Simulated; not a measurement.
## Mg3Si: the effect of functional

The system is Mg3Si.

```xyz
4
Lattice="3.1480 0.0000 0.0000 0.0000 4.9679 0.0000 0.0000 0.0000 5.2308" Properties=species:S:1:pos:R:3 pbc="T T T"
Si    1.5740    0.0000    0.8598
Mg    1.5740    2.4839    4.4011
Mg    0.0000    2.4839    1.7077
Mg    0.0000    0.0000    3.4930
```

The cell comes from a database or a generator and needn't be the stable form of this composition.

The cell isn't the ideal one: volume scaled by 1.02.

Alike in all runs:

* Program: an electronic-structure code
* Task: single point
* Potentials or basis: built-in PAW
* k mesh: 9 × 6 × 5
* Occupations: fermi-dirac, width 0.05 eV
* Spin: no spin polarisation

| functional | cutoff | pressure (GPa) | largest force (eV/Å) |
| --- | --- | --- | --- |
| LDA | 420 eV (not typed: the program's choice for these potentials) | ? | ? |
| r2SCAN | 500 eV (not typed: the program's choice for these potentials) | -1.8 | 0.04 |
| PBE | 420 eV (not typed: the program's choice for these potentials) | -0.9 | 0.03 |

What does the run with functional LDA give?

Pressure -3.5 GPa; largest force 0.04 eV/Å.

Caveats: the PAW data sets come from PBE, with cores solved anew for the run's functional, which leaves a small shift of forces and pressure (some runs).

Wall-clock times with 4 atoms in the input: PBE single point, 3.7 s; LDA single point, 4.3 s; r2SCAN single point, 12 s. They ran on 2 threads of Arm Neoverse V2. This isn't a like-for-like benchmark. The hosts were shared, so the times are rough. The program was a development build.
